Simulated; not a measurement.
A 6-atom cell of Ag3AuS2 (R-3m) from a materials database, relaxed with r2SCAN, was run in a PAW code under altered settings. All numbers are computed, without spin polarisation but where a row says otherwise.

```xyz
6
Lattice="3.9606 2.2867 2.8127 -3.9606 2.2867 2.8127 0.0000 -4.5733 2.8127" Properties=species:S:1:pos:R:3 pbc="T T T"
Ag   -1.9803    1.1433    1.4063
Ag    0.0000   -2.2867    1.4063
Ag    1.9803    1.1433    1.4063
S     0.0000    0.0000    6.5015
S     0.0000    0.0000    1.9366
Au    0.0000    0.0000    4.2190
```

The base run's other keys:
```yaml
kpoints:
  mp_grid: { grid: [4, 4, 4] }
hamiltonian:
  xc: r2scan
scf:
  occupations: { method: fixed }
  n_extra_bands: 5
```

It takes 7 iterations with 3887 plane waves at 500 eV and 13 k points, and leaves a mean stress of -0.01 GPa. The gap over this mesh is 1.955 eV. It ran on 4 threads of Intel(R) Xeon(R) Processor @ 2.70GHz, on a shared host.

Outcomes, with energy and stress as changes against the base:
```tsv
setting	outcome	ΔF (meV/atom)	Δ mean stress (GPa)	gap on the mesh (eV)	iterations	wall time
basis.xc_grid: 1	converged	-0.1	+0.01	1.956	7	4.4 s
scf.occupations: methfessel_paxton 0.05	converged	0.0	0.00	1.955	7	4.8 s
basis.ecutwfc: 200	converged, warned	+6829	-1.07	2.069	9	2.4 s
kpoints.mp_grid.shift: [0, 0, 0.5]	converged, warned	-0.2	-0.01	2.146	7	6.7 s
scf.occupations: gaussian 0.05	converged	0.0	0.00	1.955	7	5 s
basis.ecutwfc: 900	converged	-1.5	0.00	1.955	7	10 s
scf.occupations: fermi_dirac 0.001	converged	0.0	0.00	1.955	7	5.2 s
scf.n_extra_bands: 1	converged	0.0	0.00	1.955	7	4.8 s
scf.mixing.ndim: 2	converged	0.0	0.00	1.955	10	4.9 s
scf.n_extra_bands: 24	converged	0.0	0.00	1.955	7	6.2 s
basis.ecutrho_ratio: 8	converged	0.0	0.00	1.955	7	6.3 s
magnetization.initial_magnetization: 0.5	refused	–	–	–	–	0.19 s
```
A dash marks a value that wasn't obtained or can't be compared. Stress is positive in compression. Its mean hides that meshes of lower symmetry stress the axes unequally. The base took 6.6 s.

- basis.ecutwfc: 200. 955 plane waves in place of 3887. The free energy moves by +6829 meV an atom, the mean stress by -1.07 GPa (single components by up to 2.6) and the gap on the mesh by +0.114 eV (to 2.069). The basis is too small: these are errors of the cutoff. Warned: cutoff below recommended.
- kpoints.mp_grid.shift: [0, 0, 0.5]. The free energy moves by -0.2 meV an atom, the mean stress by -0.01 GPa and the gap on the mesh by +0.191 eV (to 2.146). The mesh breaks the crystal's symmetry, so the stress, and any force that symmetry no longer fixes, lose it too. The gap changes mostly because other points are sampled; a mesh that misses a band edge overestimates it. Warned: symmetry narrowed by mesh.
- basis.ecutwfc: 900. 9415 plane waves in place of 3887. The free energy moves by -1.5 meV an atom, the mean stress by 0.00 GPa and the gap on the mesh by 0.000 eV (to 1.955). The base cutoff was converged to that degree.
- magnetization.initial_magnetization: 0.5. It is rejected at once. Error: inconsistent input (scf.occupations.method, magnetization): a σ = 0 step fill (method: fixed, or a smearing width below the step floor) with no hard lock on the total moment puts the same N_el/2 bands in each spin channel, which gives a total moment of zero, but the starting moments sum to +0.5000 μB […]

Within 1 meV an atom, 0.1 GPa and 0.005 eV of the base stay: basis.xc_grid: 1; scf.occupations: methfessel_paxton 0.05; scf.occupations: gaussian 0.05; scf.occupations: fermi_dirac 0.001; scf.n_extra_bands: 1; scf.mixing.ndim: 2; scf.n_extra_bands: 24; basis.ecutrho_ratio: 8.

No spin-orbit coupling is included; it can move band edges with weight on the heavy atoms by tenths of an eV.
